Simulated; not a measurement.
# Band structure of Co$_{2}$C

```
CELL_PARAMETERS angstrom
4.37070 0.00000 0.00000
0.00000 4.44650 0.00000
0.00000 0.00000 2.89690
ATOMIC_POSITIONS crystal
Co 0.74200 0.65300 0.00000
Co 0.24200 0.84700 0.50000
Co 0.25800 0.34700 0.00000
Co 0.75800 0.15300 0.50000
C 0.00000 0.00000 0.00000
C 0.50000 0.50000 0.50000
```

Atoms are numbered in the order listed.

Conventional cell: a = 4.371 Å, b = 4.447 Å, c = 2.897 Å, α = 90.00°, β = 90.00°, γ = 90.00°. Around Co (atom 1) lie 3 C at 1.91 to 1.92 Å. C (atom 5) has 6 Co at 1.91 to 1.92 Å as nearest neighbours.

The geometry is COD entry 1528415, unchecked; take it as a test cell.

All numbers below come from an electronic-structure code, DFT, PBE, all-electron LAPW, scalar-relativistic.

Numerical set-up: a Γ-centred 8×8×12 k mesh, Fermi–Dirac smearing of 0.08 eV, basis error target 1 meV/atom, spin-polarised from start moments Co1 2, Co2 2, Co3 2, Co4 2 μB (the moments died away, and the run ended non-magnetic).

Points in fractions of the reciprocal vectors of this cell: Γ (0, 0, 0), X (0.5, 0, 0), S (0.5, 0.5, 0), Y (0, 0.5, 0), Z (0, 0, 0.5), U (0.5, 0, 0.5), R (0.5, 0.5, 0.5), T (0, 0.5, 0.5). The path joins them by straight lines in the order Γ–X–S–Y–Γ–Z–U–R–T; legs that retrace an earlier one aren't tabulated. Energies are in eV from the Fermi level.

Task: List the levels at S between -14 and 8 eV.

Result: -12.58 (×2), -7.11 (×2), -4.89 (×2), -4.57 (×2), -2.76 (×2), -2.40 (×2), -1.81 (×2), -1.60 (×2), -0.86 (×2), -0.77 (×2), -0.60 (×2), -0.23 (×2), 3.39 (×2), 4.01 (×2), 7.29 (×2).

Task: List the levels at X between -14 and 8 eV.

Result: -12.81 (×2), -6.38 (×2), -5.31 (×2), -4.68 (×2), -2.85 (×2), -2.26 (×2), -1.65 (×2), -1.16 (×2), -0.97 (×2), -0.58 (×2), -0.22 (×2), -0.05 (×2), 2.19 (×2), 3.69 (×2), 5.92 (×2).

Task: List the levels at Γ between -14 and 8 eV.

Result: -13.99, -11.42, -6.83, -6.36, -5.44, -4.91, -4.36, -3.94, -3.32, -3.13, -2.13, -1.88, -1.87, -1.61, -1.47, -1.41, -1.32, -1.22, -0.61, -0.36, -0.06, 0.00, 0.65, 1.27, 1.46, 1.66, 2.48, 3.07, 5.06, 5.47.

Task: What is the band gap?

Result: None at this level of theory (metallic, semimetallic, or a small gap that the functional closes).

The run behind this (6 atoms in its input) took 11 min of wall time on 2 threads (processor not recorded). The program was a development build.
